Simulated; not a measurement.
**Compressing ZrIr**

Theory: DFT PBE, scalar-relativistic, plane waves, PAW. (420 eV cutoff, 12×12×12 k-mesh, Gaussian smearing of 0.10 eV, no spin polarisation)

Starting point, cell and atoms relaxed:

```
CELL_PARAMETERS angstrom
3.30450 0.00000 0.00000
0.00000 3.30450 0.00000
0.00000 0.00000 3.30450
ATOMIC_POSITIONS crystal
Zr 0.50000 0.50000 0.50000
Ir 0.00000 0.00000 0.00000
```

Cell and atoms are relaxed at each pressure within the symmetry of the start, at zero temperature, so transitions that lower the symmetry aren't seen. The k-mesh given is that at zero pressure and may differ at others. a, b and c are the lengths of the cell vectors above.

Spin–orbit coupling is left out, which can shift energies with elements as heavy as these.

```csv
P (GPa),V (Å³/atom),V/V0,a (Å),b (Å),c (Å)
-2,18.24,1.011,3.317,3.317,3.317
0,18.04,1.000,3.304,3.304,3.304
2,17.86,0.990,3.293,3.293,3.293
5,17.59,0.975,3.277,3.277,3.277
10,17.21,0.954,3.253,3.253,3.253
20,16.54,0.917,3.210,3.210,3.210
40,15.51,0.860,3.142,3.142,3.142
```

What bulk modulus and pressure derivative fit these points?

A third-order Birch–Murnaghan fit gives B0 = 190 GPa and B0' = 4.4.

Run times: 7 of the runs behind this (inputs of 2 atoms) took 5.8 to 15 s of wall time each (median 12 s), on one thread of Arm Neoverse V2 (where recorded). Of these: PBE cell relaxation, 13 s. Some hosts were shared, and the program was a development build.
